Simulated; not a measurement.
## Ba-137 nuclear quadrupole resonance in BaBAsO5

Cell: a Materials Project structure (computed, not necessarily an observed phase), atoms as given.

```cif
data_BaBAsO5
_symmetry_space_group_name_H-M 'P3_121'
_symmetry_Int_Tables_number 152
_cell_length_a 7.4401
_cell_length_b 7.4401
_cell_length_c 7.2015
_cell_angle_alpha 90.000
_cell_angle_beta 90.000
_cell_angle_gamma 120.000
loop_
_atom_site_label
_atom_site_type_symbol
_atom_site_symmetry_multiplicity
_atom_site_Wyckoff_symbol
_atom_site_fract_x
_atom_site_fract_y
_atom_site_fract_z
Ba Ba 3 b 0.3897 0.3897 0.5000
B B 3 b 0.9045 0.9045 0.5000
As As 3 a 0.6065 0.0000 0.3333
O10 O 3 a 0.9739 0.9739 0.0000
O13 O 6 c 0.5673 0.1510 0.4828
O16 O 6 c 0.1441 0.8227 0.8124
```

One atom of each set is listed.

Method: Kohn–Sham DFT, r2SCAN, plane waves and PAW, scalar-relativistic, 500 eV cutoff, Γ-centred 3×3×3 k-points, Fermi–Dirac smearing 0.02 eV.

Ba-137: I = 3/2, Q = 236.0 mb (year-2017 value). Static lattice, zero field.

Question: At which frequencies do the Ba-137 NQR lines lie?

Answer: For I = 3/2 there is one line, ν = (|C_Q|/2)(1 + η²/3)^½.

```
site  atoms  V_zz (10²¹ V/m²)  C_Q (MHz)     η  line frequencies (MHz)
  Ba      3            -10.31      -58.8  0.41                    30.2
```

Question: And for Ba-135 (I = 3/2, Q = 153.0 mb) on Ba?

Answer: C_Q scales with Q to -38.1 MHz, with lines at 19.6 MHz.

At this cell the r2SCAN pressure is -6 GPa, so with r2SCAN the cell would shrink if it were relaxed. The entry's cell may itself be off. The largest force is 1.0 eV/Å, so the atoms aren't at the calculated equilibrium and relaxing them would move these values. Without spin–orbit coupling (the program notes it for Ba) the gradients can shift by some per cent, and by up to a factor of two, as the program warns.

Time and hardware: the run behind this (24 atoms in its input) took 59 s (wall time) on one thread of Intel Xeon 6975P-C (Granite Rapids). Launch command: `dft run input.yaml --threads 1 --pin off --max-ram 2560MiB --backend cpu --events-out ev --progress --plain --runs-dir out`. The host was shared, so the time is rough. The program was a development build.
